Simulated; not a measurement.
Runs of the program on Li2O. It takes space group Fm-3m (No. 225, cubic). Conventional cell: a = 4.654 Å, b = 4.654 Å, c = 4.654 Å, α = 90.00°, β = 90.00°, γ = 90.00°. O (site symmetry m-3m) is surrounded by 8 Li at 2.02 Å. Li (site symmetry -43m) is surrounded by 4 O at 2.02 Å. The cell comes from a database or a generator and needn't be the stable form of this composition.

```tsv
task	level	cell	points for each segment of the path	gap on the mesh (eV)	pressure (GPa)	relaxed volume (Å³/atom)
relaxation of cell and atoms	PBE	relaxed	-	4.98	0.0	8.25
relaxation of cell and atoms	revPBE	relaxed	-	5.01	0.0	8.57
band structure	PBEsol	as given	14	4.79	-3.6	-
relaxation of cell and atoms	PBEsol	relaxed	-	(b)	0.0	8.01
band structure	BLYP	as given	14	5.28	(a)	-
band structure	RPBE	as given	14	(c)	2.1	-
relaxation of cell and atoms	LDA	relaxed	-	4.96	0.0	7.56
band structure	LDA	as given	14	4.77	-8.0	-
```

Alike in all rows: potentials or basis built-in PAW; no spin polarisation; k mesh 10 × 10 × 10; cutoff (eV) 420; smearing fermi-dirac 0.05 eV.

**Question.** Fill in the values left out.

**Answer.** (a) -0.7; (b) 4.88; (c) 5.09.

Caveats: the PAW data sets come from PBE, with cores solved anew for the run's functional, which leaves a small shift of forces and pressure (some runs); the plane-wave basis is chosen anew once the cell has moved, so the energies of steps on either side of that aren't comparable (some runs).

A k mesh can miss the band edges.

Timing: 8 timed runs behind this (inputs of 3 atoms) needed 0.4 to 2.1 s of wall time each (median 0.97 s), on 2 threads of AMD EPYC 9R05 (Zen 5) or Intel Xeon Platinum 8488C (Sapphire Rapids). Among them: PBEsol band structure, 0.4 s; RPBE band structure, 0.51 s; PBEsol cell relaxation, 1.4 s; PBE cell relaxation, 2.1 s. This isn't a like-for-like benchmark. The hosts were shared, so the times are rough. The program was a development build.
